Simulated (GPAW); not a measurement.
Crystal: MgS (Niningerite).

```
S Mg
1.0
     0.00000    2.60165    2.60165
     2.60165    0.00000    2.60165
     2.60165    2.60165    0.00000
S Mg
1 1
Direct
  0.50000 0.50000 0.50000
  0.00000 0.00000 0.00000
```

```yaml
Program: GPAW 26.7.0
Task: relaxation of cell and atoms
Functional: PBEsol
Dispersion: D3(BJ)
Potentials_or_basis: PAW data sets generated in the run's folder for this functional
Cutoff: 800 eV
Basis: pw
k_mesh: 9 × 9 × 9
Occupations: fermi-dirac, width 0.05 eV
Spin: no spin polarisation
```

At the start: pressure -3.7 GPa; volume 17.61 Å³/atom.

**Question.** Where does the relaxation end?

**Answer.** Over 3 steps the energy falls by 9.8 meV/atom and the volume is 16.74 Å³/atom (-4.9 %); space group Fm-3m (No. 225, to 0.05 Å).

The path:
```
step  energy change (eV)  largest force (eV/Å)  pressure (GPa)  volume (Å³)
   1              0.0000                0.0000           -3.70        35.22
   2             -0.0064                0.0000           -3.09        34.91
   3             -0.0196                0.0000            0.18        33.49
```

Final structure:
```yaml
crystal:
  lattice:
    - [0.00000, 2.55831, 2.55831]
    - [2.55831, 0.00000, 2.55831]
    - [2.55831, 2.55831, 0.00000]
  atoms:
    - { symbol: S, position: [0.50000, 0.50000, 0.50000] }
    - { symbol: Mg, position: [0.00000, 0.00000, 0.00000] }
```

Caveat: the real-space grid changes only in steps as the cell moves.

The PBEsol+D3(BJ) cell relaxation behind this (2 atoms in its input) needed 53 s (wall time) on one thread of Arm Neoverse V1. The host was shared with other jobs, which can slow a run.
